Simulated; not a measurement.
Single points with r2SCAN, PAW, spin-restricted, at the geometries given.

**Question.** Rank them by the largest force on an atom, smallest first.
A.
NaPN2 (500 eV, 7×7×7 mesh on the cell that ran, as a rule the primitive one, fermi-dirac 0.1 eV)
```
Na N P
1.0
    -2.49953    2.49953    3.50691
     2.49953   -2.49953    3.50691
     2.49953    2.49953   -3.50691
Na N P
2 4 2
Direct
  0.50000 0.50000 0.00000
  0.25000 0.75000 0.50000
  0.37500 0.24890 0.37390
  0.75110 0.12500 0.12610
  0.87500 0.00110 0.62610
  0.99890 0.62500 0.87390
  0.00000 0.00000 0.00000
  0.75000 0.25000 0.50000
```
B.
YAlGe (500 eV, 9×9×6 mesh on the cell that ran, as a rule the primitive one, fermi-dirac 0.0445 eV)
```
Y Ge Al
1.0
     4.04453    0.00000    0.00000
     2.02227   -5.21331    0.00000
     0.00000    0.00000   -5.77963
Y Ge Al
2 2 2
Direct
  0.30580 0.38840 0.75000
  0.69420 0.61160 0.25000
  0.59920 0.80160 0.75000
  0.40080 0.19840 0.25000
  0.00000 0.00000 0.00000
  0.00000 0.00000 0.50000
```
C.
Cs2NaInF6 (500 eV, 5×5×5 mesh on the cell that ran, as a rule the primitive one, methfessel-paxton 0.044 eV)
```
Cs In Na F
1.0
     0.00000    4.52059    4.52059
     4.52059    0.00000    4.52059
     4.52059    4.52059    0.00000
Cs In Na F
2 1 1 6
Direct
  0.25000 0.25000 0.25000
  0.75000 0.75000 0.75000
  0.00000 0.00000 0.00000
  0.50000 0.50000 0.50000
  0.77100 0.22900 0.22900
  0.22900 0.77100 0.22900
  0.22900 0.77100 0.77100
  0.77100 0.22900 0.77100
  0.22900 0.22900 0.77100
  0.77100 0.77100 0.22900
```

**Answer.** A (0.06 eV/Å), B (0.27 eV/Å), C (0.50 eV/Å).

Origins: Cs2NaInF6, a database entry at a rescaled volume; NaPN2, a database entry at a rescaled volume; YAlGe, a known structure type with other elements, at an estimated volume.

Cost: 3 timed runs behind this (inputs of 6 to 10 atoms) took 81 s to 2.3 min of wall time each, on one thread (processor not recorded). The program was a development build.
